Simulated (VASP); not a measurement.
Crystal: CaSb2.

```
CELL_PARAMETERS angstrom
4.69673 0.00000 0.00000
0.00000 4.27080 0.00000
-2.02930 0.00000 8.76930
ATOMIC_POSITIONS crystal
Ca 0.40929 0.25000 0.28778
Ca 0.59071 0.75000 0.71222
Sb 0.80039 0.25000 0.01947
Sb 0.19961 0.75000 0.98053
Sb 0.04999 0.25000 0.61697
Sb 0.95001 0.75000 0.38303
```

The cell is a database's computed one.

| Quantity | Value |
| --- | --- |
| Program | VASP 6.6.1 |
| Task | relaxation of cell and atoms |
| Functional | PBEsol |
| Potentials or basis | VASP PAW PBE potentials, release 64 (Ca_sv, Sb) |
| Cutoff | 600 eV |
| k mesh | 8 × 8 × 4 |
| Occupations | gaussian, width 0.03 eV |
| Spin | no spin polarisation |

At the start: pressure -1.8 GPa; volume 29.32 Å³/atom.

Task: How do energy, volume and symmetry change on relaxing?

Result: Over 30 steps the energy falls by 23.8 meV/atom and the volume is 27.19 Å³/atom (-7.3 %); space group P2_1/m (No. 11, to 0.05 Å).

Step by step:
```tsv
step	energy change (eV)	largest force (eV/Å)	pressure (GPa)	volume (Å³)
1	0.0000	0.2750	-1.77	175.90
2	-0.0549	0.4195	0.22	167.80
3	-0.0552	0.4321	0.37	167.24
4	-0.0854	0.2891	0.28	166.04
5	-0.1102	0.1943	0.30	163.99
6	-0.0767	0.3289	0.91	159.84
7	-0.1129	0.1910	0.39	163.01
8	-0.1261	0.1171	-0.38	164.97
9	-0.1265	0.1076	-0.53	165.39
10	-0.1354	0.0645	-0.06	163.68
11	-0.1357	0.0641	0.05	163.31
12	-0.1375	0.0445	0.03	163.31
13	-0.1381	0.0532	0.01	163.30
14	-0.1391	0.0361	-0.04	163.36
15	-0.1393	0.0335	-0.08	163.40
16	-0.1400	0.0269	0.09	162.82
17	-0.1401	0.0282	0.16	162.57
18	-0.1406	0.0283	0.14	162.63
19	-0.1416	0.0291	0.06	162.80
20	-0.1420	0.0412	-0.06	163.14
21	-0.1421	0.0325	-0.03	163.05
22	-0.1426	0.0259	0.01	162.99
23	-0.1428	0.0190	0.05	162.93
24	-0.1428	0.0183	0.05	162.93
25	-0.1428	0.0104	-0.02	163.22
26	-0.1428	0.0106	-0.04	163.21
27	-0.1428	0.0121	-0.02	163.15
28	-0.1428	0.0118	-0.01	163.16
29	-0.1428	0.0112	-0.03	163.19
30	-0.1429	0.0058	0.00	163.14
```

Final structure:
```
Ca Sb
1.0
     4.60379    0.00000   -0.08982
     0.00000    4.23453    0.00000
    -2.15257    0.00000    8.41047
Ca Sb
2 4
Direct
  0.39476 0.25000 0.29425
  0.60524 0.75000 0.70575
  0.75399 0.25000 0.01281
  0.24601 0.75000 0.98719
  0.06463 0.25000 0.62475
  0.93537 0.75000 0.37525
```

Caveat: the PAW data sets were made with another functional, which shifts forces and pressure a little.

Cost: the PBEsol cell relaxation behind this (6 atoms in its input) needed 23 min of wall time on 4 MPI ranks of AMD EPYC 9R14 (Zen 4). The command was `mpirun -np 4 vasp_std > vasp.out`. The host was shared, so the time is rough.
